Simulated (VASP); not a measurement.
Here is a VASP 6.6.1 calculation.

The input INCAR:

```
PREC     = Accurate       # precision mode
ENCUT    = 520            # plane-wave cutoff, eV
EDIFF    = 1E-6           # SCF threshold, eV
ISMEAR   = 0              # smearing method
SIGMA    = 0.1            # smearing width, eV
LREAL    = F              # projectors in reciprocal space
LASPH    = T              # aspherical terms in the spheres
NELM     = 100            # most SCF steps
ALGO     = Normal         # electronic algorithm
ISIF     = 2              # what is computed and relaxed
LWAVE    = F              # write WAVECAR
LCHARG   = F              # write CHGCAR
GGA      = PS             # functional
NBANDS   = 18             # bands
```

Contents of KPOINTS:

```
Automatic mesh
0
Gamma
  18 18 10
```

Contents of POSCAR:

```
MoIr
1.0
    2.7024280020      0.0000000000      0.0000000000
   -1.3512140010      2.3403713016      0.0000000000
    0.0000000000      0.0000000000      4.5946359075
Mo Ir
1 1
Direct
    0.0000000000      0.0000000000      0.0000000000
    0.3333333300      0.6666666700      0.5000000000
```

Potentials or basis: VASP PAW PBE potentials, release 64 (Mo_sv, Ir).

The run is started by

```bash
$ cat potpaw_PBE.64/Mo_sv/POTCAR potpaw_PBE.64/Ir/POTCAR > POTCAR
$ mpirun -np 1 vasp_std > vasp.out
```

(1) Predict the band gap on the k mesh.

(2) Predict the pressure.

Results:

(1) none (metal or under the smearing width).

(2) 1.1 GPa.

Caveat: the PAW data sets were made with another functional, which shifts forces and pressure a little.

Time and hardware: the PBEsol single point behind this (2 atoms in its input) needed 64 s (wall time) on one MPI rank of Intel Xeon 6975P-C (Granite Rapids). The host was shared with other jobs, which can slow a run.
